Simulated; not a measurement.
Fixed-spin-moment curve of GdAg

GdAg is taken as an experimental structure (space group Pm-3m), 2 atoms in the cell. Source: COD entry 1509359; it may be a high-temperature, high-pressure or metastable form.

```
CELL_PARAMETERS angstrom
3.65300 0.00000 0.00000
0.00000 3.65300 0.00000
0.00000 0.00000 3.65300
ATOMIC_POSITIONS crystal
Ag 0.00000 0.00000 0.00000
Gd 0.50000 0.50000 0.50000
```

Atoms are numbered from 1 in the order listed.

Method: DFT, PBE, PAW, plane waves, scalar-relativistic.

- Plane-wave cutoff: 420 eV
- k-point mesh: 7×7×7 (Γ-centred)
- Occupations: Gaussian smearing, 0.1 eV
- Valence electrons: 37

Moments by site are taken inside atomic spheres; the rest lies between them.

Each run fixes N↑ − N↓ and starts with that moment spread in parallel over the Gd atoms; no search for lower states follows. F is the free energy per cell, and F(lowest) that of the lowest run, the runs with a free moment included. A row is the solution that its start led to, not a proven minimum at that M. The run at M = 0 starts without moments and gives the spin-unpolarised solution. The cell holds one magnetic atom, so only parallel order fits; orders in a larger cell may lie lower. The program warns that the SCF threshold is loose for stress, so pressures can be off by 0.1 GPa or more.

The run at M = 5.28 μB took 12 s on 2 threads of x86-64 server CPU, with other jobs on the host, peak memory 0.35 GiB.

| fixed M (μB/cell) | F − F(lowest) (meV/cell) | moments of Ag1 Gd2 (μB) | absolute moment (μB) | pressure (GPa) |
| --- | --- | --- | --- | --- |
| 0.00 | 7353 | 0.00 0.00 | 0.00 | 1.6 |
| 1.32 | 5610 | -0.17 1.90 | 3.19 | 3.6 |
| 2.64 | 4312 | -0.41 4.03 | 5.97 | 5.3 |
| 3.96 | 2614 | -0.61 5.86 | 8.39 | 7.0 |
| 5.28 | 771 | -0.29 6.30 | 7.60 | 3.7 |
| 6.60 | 69 | -0.09 6.78 | 6.97 | 1.9 |
| 7.93 | 65 | 0.12 7.32 | 7.93 | 1.6 |
| 9.25 | 775 | 0.36 7.78 | 9.26 | 3.9 |
| 10.57 | 2970 | 0.72 8.14 | 10.57 | 7.7 |

The lowest fixed-moment run is the one at M = 7.93 μB (65 meV). With the constraint released: “usual moment, free total moment [Gd2 7.00 μB]” ends at 7.31 μB, 0 meV; “usual moment scaled by 0.1, free total moment [Gd2 0.70 μB]” ends at 7.31 μB, 0 meV. At M = 1.32, 2.64, 3.96 μB the absolute moment far exceeds M, as opposite spins partly cancel within or between atoms, so the M = 0 row needn't join the others. The rows don't fall on one smooth curve: runs end on different branches of solutions, so neighbouring rows can't be interpolated.
